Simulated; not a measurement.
# BaBiClO2: a relaxation, part 3 of 3

Aim: relax the cell and atoms of BaBiClO2.

DFT PBE, scalar-relativistic, plane waves, PAW. Earlier steps stand in the parts before.

## Step 4: Variant: occupations.method methfessel_paxton, occupations.width 0.05, mixing.algorithm anderson, mixing.beta 0.05, mixing.ndim 2, dr2_threshold 0.0001

File input.yaml:

```yaml
crystal:
  lattice:
    - [-2.0397696316, 2.0397696316, 6.8893422263]
    - [2.0397696316, -2.0397696316, 6.8893422263]
    - [2.0397696316, 2.0397696316, -6.8893422263]
  atoms:
    - { symbol: Ba, position: [0.8614338712, 0.8614338712, 0.0] }
    - { symbol: Bi, position: [0.1733889504, 0.1733889504, 0.0] }
    - { symbol: Cl, position: [0.4801370837, 0.4801370837, 0.0] }
    - { symbol: O, position: [0.7425195473, 0.2425195473, 0.5] }
    - { symbol: O, position: [0.2425195473, 0.7425195473, 0.5] }
basis:
  ecutwfc: 420
kpoints:
  mp_grid: { grid: [10, 10, 10] }
hamiltonian:
  xc: pbe
scf:
  occupations: { method: methfessel_paxton, width: 0.05 }
  mixing: { algorithm: anderson, beta: 0.05, ndim: 2 }
  convergence: { dr2_threshold: 0.0001 }
output:
  forces: true
  eigenvalues: true
  stress: true
```

Launch:

```console
$ dft run input.yaml --threads 1 --pin off --max-ram 2560MiB --backend cpu --events-out ev --progress --plain --runs-dir out
```

Log:

```text
Warning: scf.convergence.dr2_threshold = 1e-4 eV is looser than this run's default, which is 1e-7 eV or tighter. The error in the forces grows as the threshold's square root, so leave the key out unless less accurate forces are enough
Warning: output.stress: scf.convergence.dr2_threshold = 1e-4 eV is looser than the 5e-10 eV advised for a printed stress (1e-10 eV for each atom of the cell: 5). What an SCF threshold leaves in a stress goes as its square root, and in the free energy as the threshold itself, and one threshold admits the most on a small cell: of the crystals measured, under no hybrid functional and no lock of the moments, on runs that ended without the residual-converged pass, on stresses that held no estimate of that error, the worst erred by over 100 MPa in a component at 1e-7 eV an atom and by under 5 at 1e-10. Set scf.convergence.dr2_threshold to 5e-10 eV or tighter. The threshold is an SCF's pass mark: one that does not reach it within its budget of iterations ends unconverged, or closes short of it on a stop that the run arms, and scf.convergence.dr2_threshold's page says what that costs each kind of run
Warning: RAYON_NUM_THREADS=1 ignored (pool sized by the plan → 1); use --threads N
basis.fft_grid_basis auto: the FFT boxes are laid along the combinations [[1, 0, 1], [0, 1, 1], [0, 0, 1]] of the cell's own vectors, 4.080, 4.080 and 7.469 Å long. The dense box has 30×30×50 points. Along the cell's own vectors, as sized, it would have 50×50×50, 2.78 times as many. Of the 8 symmetry operations that the crystal satisfies within crystal.symmetry.tolerance (time reversal apart; of a slab, those that keep its plane) the dense box along the cell's own vectors carries 8, and the one as laid loses 6 of those. basis.fft_grid_basis: typed keeps the cell's own vectors: state it where this run's energies or levels are differenced outside the engine with another run's, or held beside a run that keeps those vectors.
Engine: dft, aarch64-unknown-linux-gnu
Pseudopotentials: kind: paw
Pseudopotential: Ba, paw, valence charge 10, recommended cutoff 420 eV (normal), Ba.paw
Pseudopotential: Bi, paw, valence charge 15, recommended cutoff 420 eV (normal), Bi.paw
Pseudopotential: Cl, paw, valence charge 7, recommended cutoff 420 eV (normal), Cl.paw
Pseudopotential: O, paw, valence charge 6, recommended cutoff 420 eV (normal), O.paw
Functional definition: PBE
  parameter kappa = 0.804
  parameter beta = 0.06672455060314922
  exchange = pbe_x(kappa = kappa, mu = beta*pi^2/3)
  correlation = pbe_c(beta = beta)
Crystal: 5 atoms, lattice volume = 114.657 Å³
Basis set: ecut = 420 eV, 2251 PW (Γ), FFT grids on a1+a3, a2+a3, a3, exchange–correlation on 60×60×100 points (8 copies of the dense FFT grid, shifted against one another)
Bands: 27, of which v1, the nominal top of the filled ones, is band 22 counted from 1 (21 counted from 0)
Symmetry: 8 space group operations
Space group: I4mm (ITA 107), of the structure as read, at distance tolerance 4.9e-5 Å
k-points: 102 of 1000 (time reversal used)
Non-local potential: Ba, projectors of the file, l = 0: 3, l = 1: 2, l = 2: 2, l = 3: 2
Non-local potential: Bi, projectors of the file, l = 0: 2, l = 1: 2, l = 2: 2, l = 3: 2
Non-local potential: Cl, projectors of the file, l = 0: 2, l = 1: 2, l = 2: 2
Non-local potential: O, projectors of the file, l = 0: 2, l = 1: 2, l = 2: 1
PAW form: soft (Blöchl's): semilocal exchange-correlation on the pseudo side does not see the compensation charge
PAW one-centre angular grid: Ba, 194 points (default); XC on 64 Gauss nodes
PAW one-centre angular grid: Bi, 590 points (default); XC on 64 Gauss nodes
PAW one-centre angular grid: Cl, 110 points (default); XC on 64 Gauss nodes
PAW one-centre angular grid: O, 110 points (default); XC on 64 Gauss nodes
Initial density: superposition of atomic densities (neutral atoms: chi_scale 0, normalization atom), corrected by the library's trained network
Initial wavefunctions: pseudopotential atomic-orbital guess
Functional: x = pbe(κ = 0.804, μ = 0.2195149727645171), c = pbe(β = 0.06672455060314922)
SCF iter   1: F=—  HF=-20565.198825 eV  |F-HF|=—  |Δ(HF+E_count)|=         —  Δρ=2.51e-3  dr2=6.50e-3  ethr=1.77e-3  ⟨swp⟩=7.6  Hψ=14876  notcnv=0
preconditioner: auto → Resta (q_TF=auto, 2.326 Å⁻¹)  ε∞=3.2  [insulator: Δε(μ)=1.762 eV  Ē_g=15.251 eV  σ=0.050 eV  W_gap=1.00  n_scr=24 (ndim 2)  ℏωp=22.5 eV  f_vac=0.030  D(μ)=-0.00/eV (n_scr^D=0)  ε∞_Penn≈3.2]
SCF iter   2: F=—  HF=-20565.198857 eV  |F-HF|=—  |Δ(HF+E_count)|=   3.21e-5  S|Δr|=    0.00e0  Δρ=2.20e-3  dr2=5.70e-3  ethr=1.48e-5  ⟨swp⟩=2.0  Hψ=4870  notcnv=0  defer=10  κ⁻¹=1.0e0(r=1)
SCF iter   3: F=—  HF=-20565.198720 eV  |F-HF|=—  |Δ(HF+E_count)|=   1.37e-4  S|Δr|=    0.00e0  Δρ=1.99e-3  dr2=4.54e-3  ethr=1.29e-5  ⟨swp⟩=1.0  Hψ=2652  notcnv=0  κ⁻¹=1.0e0(r=1)
automatic band count: iteration 3 solves 26 bands in place of 27: the levels show a gap, and the empty bands left out lie too high to hold charge; the band table lists the bands solved (type scf.n_extra_bands for more)
SCF iter   4: F=—  HF=-20565.198534 eV  |F-HF|=—  |Δ(HF+E_count)|=   1.86e-4  S|Δr|=    0.00e0  Δρ=1.15e-3  dr2=9.49e-4  ethr=1.03e-5  ⟨swp⟩=2.0  Hψ=3545  notcnv=0  κ⁻¹=1.0e0(r=1)
SCF iter   5: F=—  HF=-20565.198558 eV  |F-HF|=—  |Δ(HF+E_count)|=   2.40e-5  S|Δr|=    0.00e0  Δρ=1.08e-3  dr2=8.40e-4  ethr=2.16e-6  ⟨swp⟩=1.0  Hψ=2652  notcnv=0  κ⁻¹=1.0e0(r=1)
SCF iter   6: F=—  HF=-20565.198796 eV  |F-HF|=—  |Δ(HF+E_count)|=   2.39e-4  S|Δr|=    0.00e0  Δρ=3.15e-4  dr2=1.41e-4  ethr=1.91e-6  ⟨swp⟩=2.0  Hψ=3947  notcnv=0  κ⁻¹=1.0e0(r=1)
SCF iter   7: F=—  HF=-20565.198792 eV  |F-HF|=—  |Δ(HF+E_count)|=   4.58e-6  S|Δr|=    0.00e0  Δρ=2.85e-4  dr2=1.16e-4  ethr=3.21e-7  ⟨swp⟩=1.0  Hψ=2652  notcnv=0  κ⁻¹=1.0e0(r=1)
SCF iter   8: F=-20565.198798 eV  HF=-20565.198780 eV  |F-HF|=1.85e-5  |Δ(HF+E_count)|=   1.21e-5  S|Δr|=    0.00e0  Δρ=1.53e-4  dr2=3.68e-5  ethr=2.27e-7  ⟨swp⟩=5.1  Hψ=12821  notcnv=0
SCF 1 converged in 8 iterations: F = -20565.198798 eV  dr2 = 3.68e-5
SCF converged after 8 iterations
Stability not checked: this state was not tested for a lower state beside it, because cold or Methfessel-Paxton smearing, or corrected tetrahedra, fill the levels in a way that the test cannot read (fill_not_monotonic; see scf.lower_state_search)
Free energy (F): -20565.198798 eV
Harris-Foulkes:  -20565.198780 eV  (|F-HF|=1.85e-5)
Internal energy: -20565.198798 eV  (E = F + TS)
E sigma→0 (E₀):  -20565.198798 eV
Fermi energy:    7.180664 eV
Step filling:    the computed levels leave a gap of 1.6939 eV = 33.9 smearing widths at the electron count; against every level under it full and every level over it empty, smearing changes F+E_penalty+E_count by +2.06e-126 meV and its σ→0 estimate by -2.94e-124 meV
--- Per-component energies (eV) ---
  E_band       = -196.659625
  E_kinetic    = 981.212834
  E_local      = -3449.822649  (includes V_loc(G=0)·N_el)
  E_nonlocal   = 746.137082
  E_hartree    = 1254.784049
  E_xc         = -575.416905
  E_vxc        = -591.792048  (∫ρ·V_xc dr)
  E_paw        = -16865.405283  (= ΣΔE_a)
  E_vpaw       = -391.967220  (= ΣTr[D̂ρ^β])
  E_aug_tail   = 0.004570  (compensation charges beyond the density's cutoff)
  E_ewald      = -2656.692495
  E_smearing   = 0.000000  (= −TS)
  E_closure    = -0.000000  (closes the sum)
  Σ components = -20565.198798   (vs F -20565.198798, Δ=0.00e0)
--- Forces (eV/Å), atoms counted from 1 ---
  atom   1  Ba    -0.00000000     0.00000000     0.00053445
  atom   2  Bi     0.00000000     0.00000000     0.00002280
  atom   3  Cl    -0.00000000     0.00000000    -0.00134272
  atom   4  O      0.00000000     0.00000000    -0.00163333
  atom   5  O      0.00000000     0.00000000    -0.00163333
  max |Σ_I F_I| component: 4.05e-3 eV/Å
--- Stress (GPa, compression-positive) ---
       -0.027035       0.000000      -0.000000
        0.000000      -0.027035       0.000000
       -0.000000       0.000000      -0.012163
  P = ⅓ Tr σ = -0.0221 GPa (-0.221 kbar)
--- Band table (eV; the first three rows and the last of 102) ---
  k-point 0: bands = ["-18.8811", "-15.7219", "-15.6551", "-15.6178", "-15.6178", "-15.4906", "-10.9324", "-9.0388", "-7.4975", "-4.0026", "-4.0026", "-3.8236", "-1.3417", "2.6429", "2.6429", "3.8828", "4.5967", "4.5967", "4.9115", "5.5070", "5.7813", "5.7813", "8.1809", "11.3453", "11.9716", "12.4339"]
  k-point 1: bands = ["-18.8686", "-15.7128", "-15.6552", "-15.6200", "-15.6151", "-15.4925", "-10.8547", "-9.1334", "-7.4922", "-4.0088", "-4.0084", "-3.8671", "-1.5419", "2.5289", "2.8028", "4.0832", "4.4394", "4.5255", "4.9419", "5.4660", "5.7981", "5.8140", "8.4457", "11.4828", "11.5771", "12.3429"]
  k-point 2: bands = ["-18.8360", "-15.6950", "-15.6586", "-15.6225", "-15.6013", "-15.4977", "-10.6375", "-9.3690", "-7.4653", "-4.0791", "-4.0421", "-3.9304", "-2.1204", "2.5136", "3.2443", "4.1938", "4.3271", "4.3671", "5.0075", "5.2049", "5.8751", "5.9088", "9.0507", "11.1291", "11.5113", "12.5306"]
  k-point 101: bands = ["-18.8809", "-15.7219", "-15.6548", "-15.6178", "-15.6178", "-15.4906", "-10.9407", "-9.0388", "-7.4843", "-4.0042", "-4.0042", "-3.7956", "-1.3890", "2.6744", "2.6744", "3.9355", "4.5670", "4.5670", "4.9217", "5.4712", "5.7684", "5.7684", "8.0260", "11.1734", "11.7285", "12.3110"]
```

Wall time 37 s (1 thread of Arm Neoverse V1, shared host); peak memory 0.51 GiB.

| run | ending | energy change | pressure (GPa) | gap (eV) | force (eV/Å) | cycles | time |
| --- | --- | --- | --- | --- | --- | --- | --- |
| step 3 | converged | 0 | 0.0 | 1.69 | 0.00 | - | 3.8 min |
| variant | converged | 0.0 meV/atom (σ→0) | 0.0 | 1.69 | 0.00 | 8 | 37 s |

Changing the smearing, mixing and convergence setting leaves the energy as it was (0.0 meV/atom).

## Step 5: Outcome

The summary covers parts 1 to 3. Changes of volume or cell count from the first structure of part 1.

| quantity | value |
| --- | --- |
| relaxed cell (conventional) | a = 4.080 Å, b = 4.080 Å, c = 13.779 Å, α = 90.00°, β = 90.00°, γ = 90.00° |
| space group (0.01 Å) | I4mm (No. 107) |
| volume | 22.93 Å³/atom |
| formation energy (elements from runs with the same settings, not shown) | -1.95 eV/atom |
| gap on the mesh | 1.69 eV |
| step 4, run with occupations.method methfessel_paxton, occupations.width 0.05, mixing.algorithm anderson, mixing.beta 0.05, mixing.ndim 2, dr2_threshold 0.0001 (against step 3) | 0.0 meV/atom |

Relaxation lowered the volume by 1.0 %. These runs have no spin-orbit coupling; with Bi it would split and shift bands.

The gaps are Kohn-Sham values of a semilocal functional, not quasiparticle or optical gaps. Such gaps usually fall short of the measured ones; spin-orbit coupling, left out here, narrows gaps with Bi, so the two errors partly cancel.
